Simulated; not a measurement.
The system is EuCo2P2.

```
Eu Co P
1.0
    -1.89076    1.89076    5.43496
     1.89076   -1.89076    5.43496
     1.89076    1.89076   -5.43496
Eu Co P
1 2 2
Direct
  0.00000 0.00000 0.00000
  0.25000 0.75000 0.50000
  0.75000 0.25000 0.50000
  0.35210 0.35210 0.00000
  0.64790 0.64790 0.00000
```

The cell is a database's computed one.

- Program: an electronic-structure code
- Task: relaxation of cell and atoms
- Functional: revPBE
- Dispersion: D4
- Potentials or basis: built-in PAW
- Cutoff: 420 eV (not typed: the program's choice for these potentials)
- k mesh: 10 × 10 × 10
- Occupations: fermi-dirac, width 0.05 eV
- Spin: collinear spin, ferromagnetic start
- Starting moments: [7.0, 2.0, 2.0, 0.0, 0.0] μB

At the start: volume 15.54 Å³/atom.

Where does the relaxation end?

It ends after 8 steps and the volume is 13.97 Å³/atom (-10.1 %); space group I4/mmm (No. 139, to 0.05 Å); moment 7.92 μB per cell.

Step by step:
| step | energy change (eV) | largest force (eV/Å) | volume (Å³) |
| --- | --- | --- | --- |
| 1 | 0.0000 | 0.6565 | 77.72 |
| 2 | -0.1142 | 0.1635 | 72.22 |
| 3 | -0.1193 | 0.0991 | 72.18 |
| 4 | -0.1678 | 0.0186 | 70.93 |
| 5 | -0.1783 | 0.0240 | 70.18 |
| 6 | -0.1802 | 0.0246 | 69.84 |
| 7 | -0.1803 | 0.0072 | 69.84 |
| 8 | -0.1771 | 0.0073 | 69.84 |

Final structure:
```yaml
crystal:
  lattice:
    - [-1.90798, 1.90798, 4.79613]
    - [1.90798, -1.90798, 4.79613]
    - [1.90798, 1.90798, -4.79613]
  atoms:
    - { symbol: Eu, position: [0.00000, 0.00000, 0.00000] }
    - { symbol: Co, position: [0.25000, 0.75000, 0.50000] }
    - { symbol: Co, position: [0.75000, 0.25000, 0.50000] }
    - { symbol: P, position: [0.36954, 0.36954, 0.00000] }
    - { symbol: P, position: [0.63046, 0.63046, 0.00000] }
```

Caveat: the plane-wave basis is chosen anew once the cell has moved, so the energies of steps on either side of that aren't comparable; without U or exact exchange the f levels are misplaced, which can close gaps and shift moments and volumes; the PAW data sets come from PBE, with cores solved anew for the run's functional, which leaves a small shift of forces and pressure.

Run time: the revPBE+D4 cell relaxation behind this (5 atoms in its input) needed 4.8 min on 2 threads of Arm Neoverse V1, with a peak memory of 0.96 GiB. The command was `dft run input.yaml --threads 2 --pin off --max-ram 5632MiB --backend cpu --events-out ev --progress --plain --runs-dir out`. The host was shared with other jobs. The program was a development build.
